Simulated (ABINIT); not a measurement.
# InTe: equation of state with BLYP+D3

Crystal: InTe.

```xyz
2
Lattice="0.0000 3.0800 3.0800 3.0800 0.0000 3.0800 3.0800 3.0800 0.0000" Properties=species:S:1:pos:R:3 pbc="T T T"
Te    3.0800    3.0800    3.0800
In    0.0000    0.0000    0.0000
```

```
Program                                         : ABINIT 10.8.3 (patched build)
Task                                            : equation of state
Functional                                      : BLYP
Dispersion                                      : D3
Potentials or basis                             : JTH PAW PBE v2.0
Cutoff                                          : 463 eV
k mesh                                          : 8 × 8 × 8
Occupations                                     : fermi-dirac, width 0.05 eV
Spin                                            : no spin polarisation
Fine-grid cutoff                                : 925.187 eV
Exchange and correlation inside the PAW spheres : full angular mesh (pawxcdev 0, this build's default; the released program takes 1)
```

```json
{
  "Equilibrium volume": "32.38 Å³/atom (rough: see the caveat)",
  "Bulk modulus": "41 GPa (rough)"
}
```

Energy against volume, from the lowest point:
```tsv
volume (Å³/atom)	energy (meV/atom)
27.465	114.47
28.049	83.83
28.634	58.68
29.218	37.90
29.802	21.38
30.387	8.84
30.971	0.00
```

Run time: 2 min on 1 thread of Arm Neoverse V1 (shared host), peak memory 0.15 GiB.

Caveat: the cutoff is too short for stress, so the log's stress isn't used; pressures at fixed basis lie under the slope of the energies; the minimum lies near or beyond the end of the volumes run; the PAW data sets were made with another functional, which shifts forces and pressure a little. The run has no spin-orbit coupling, so splittings on Te are missing.
